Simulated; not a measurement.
## Run, BaCuB$_{2}$O$_{5}$

Input file of the program:

```yaml
crystal:
  lattice:
    - [3.211592, 4.538819, 0.0]
    - [3.211592, -4.538819, 0.0]
    - [0.420681, 0.0, -3.910585]
  atoms:
    - { symbol: Ba, position: [0.0, 0.0, 0.0] }
    - { symbol: B, position: [0.4879, 0.8705, 0.6] }
    - { symbol: B, position: [0.1295, 0.5121, 0.4] }
    - { symbol: O, position: [0.238, 0.762, 0.5] }
    - { symbol: O, position: [0.5411, 0.0853, 0.757] }
    - { symbol: O, position: [0.9147, 0.4589, 0.243] }
    - { symbol: O, position: [0.6666, 0.7608, 0.535] }
    - { symbol: O, position: [0.2392, 0.3334, 0.465] }
    - { symbol: Cu, position: [0.5898, 0.4102, 0.5] }
  symmetry: { tolerance: 0.0003 }
kpoints:
  mp_grid: { grid: [5, 5, 7], shift: [0, 0, 0] }
  band_path:
    path:
      - [0.0, 0.0, 0.0]
      - [0.5, -0.5, 0.0]
      - [0.5, -0.5, -0.5]
      - [0.0, 0.0, -0.5]
      - [0.0, 0.0, 0.0]
      - [0.0, -0.5, -0.5]
      - [0.0, 0.0, 0.0]
      - [0.0, -0.5, 0.0]
    npoints: 8
magnetization:
  spin_polarized: false
scf:
  occupations: { method: fermi_dirac }
  lower_state_search: "off"
  max_iter: 200
hamiltonian:
  pseudopotentials: { kind: paw }
  xc: pbe
basis:
  ecutwfc: 420
  fft_grid_basis: typed
output:
  forces: true
  stress: true
  eigenvalues: true
  populations: true
  elf: true
  write_potential: true
  volumetric_format: npy
  dos:
    e_range: [-12, 8]
    de: 0.05
    projected: { site_lists: { B: [B], Ba: [Ba], Cu: [Cu], O: [O] } }
checkpoint:
  read: saved_state
```

The run starts from an earlier solution of this cell. 

Output (shortened):

```
Pseudopotentials: kind: paw
Pseudopotential: Ba, paw, valence charge 10, recommended cutoff 420 eV (normal), Ba.paw
Pseudopotential: B, paw, valence charge 3, recommended cutoff 420 eV (normal), B.paw
Pseudopotential: O, paw, valence charge 6, recommended cutoff 420 eV (normal), O.paw
Pseudopotential: Cu, paw, valence charge 19, recommended cutoff 420 eV (normal), Cu.paw
Functional definition: PBE
  exchange = pbe_x(kappa = kappa, mu = beta*pi^2/3)
  correlation = pbe_c(beta = beta)
Crystal: 9 atoms, lattice volume = 114.008 Å³
Basis set: ecut = 420 eV, 2237 PW (Γ), exchange–correlation on 80×80×54 points (8 copies of the dense FFT grid, shifted against one another)
Bands: 42, of which v1, the nominal top of the filled ones, is band 33 counted from 1 (32 counted from 0)
Symmetry: 2 space group operations
Space group: C2 (ITA 5), of the structure as read, at distance tolerance 1.5e-3 Å
k-points: 54 of 175 (time reversal used)
Initial density: read from a saved state, or passed on in memory by an earlier SCF of this step, an earlier step, the calling program or the single point that the run made first
Functional: x = pbe(κ = 0.804, μ = 0.2195), c = pbe(β = 0.0667)
Free energy (F): -15730.8249 eV
Harris-Foulkes:  -15730.8249 eV  (|F-HF|=2.24e-8)
Internal energy: -15730.6987 eV  (E = F + TS)
E sigma→0 (E₀):  -15730.7618 eV
Entropy (-TS):   -0.1262 eV (-14.025 meV/atom)
Fermi energy:    7.5243 eV
--- Per-component energies (eV) ---
  E_band       = -633.6136
  E_kinetic    = 1452.7948
  E_local      = -8707.1055  (includes V_loc(G=0)·N_el)
  E_nonlocal   = 714.1658
  E_hartree    = 3688.7114
  E_xc         = -691.6056
  E_vxc        = -798.9464  (∫ρ·V_xc dr)
  E_paw        = -7838.1513  (= ΣΔE_a)
  E_vpaw       = -671.9513  (= ΣTr[D̂ρ^β])
  E_aug_tail   = 0.0129  (compensation charges beyond the density's cutoff)
  E_ewald      = -4349.5212
  E_smearing   = -0.1262  (= −TS)
--- Forces (eV/Å), atoms counted from 1 ---
  atom   1  Ba     0.0000     0.1502     0.0000
  atom   2  B     -0.6153    -0.3619     0.3573
  atom   3  B      0.6153    -0.3619    -0.3573
  atom   4  O      0.0000    -0.3364     0.0000
  atom   5  O      0.7165    -0.2749    -0.7068
  atom   6  O     -0.7165    -0.2749     0.7068
  atom   7  O      0.6692     0.3883     0.0151
  atom   8  O     -0.6692     0.3883    -0.0151
  atom   9  Cu     0.0000     0.6832     0.0000
--- Stress (GPa, compression-positive) ---
        9.9499       0.0000      -1.8856
        0.0000      10.1594       0.0000
       -1.8855       0.0000       5.2426
  P = ⅓ Tr σ = 8.4506 GPa (84.506 kbar)
--- Löwdin populations: 9 sites ---
  site symbol       q [e]
     0     Ba      8.1718
     1      B      2.5043
     2      B      2.5043
     3      O      6.4983
     4      O      6.7065
     5      O      6.7065
     6      O      6.7313
     7      O      6.7313
     8     Cu     17.8802
  spilling = 0.0087 (of n_electrons = 65.0000)
```

Origin: a database entry at a rescaled volume. Caveats: many states at the Fermi level without spin polarisation, so a magnetic state may lie lower.

Timing: the run behind this (9 atoms in its input) took 38 s of wall time on one thread (processor not recorded). The program was a development build.
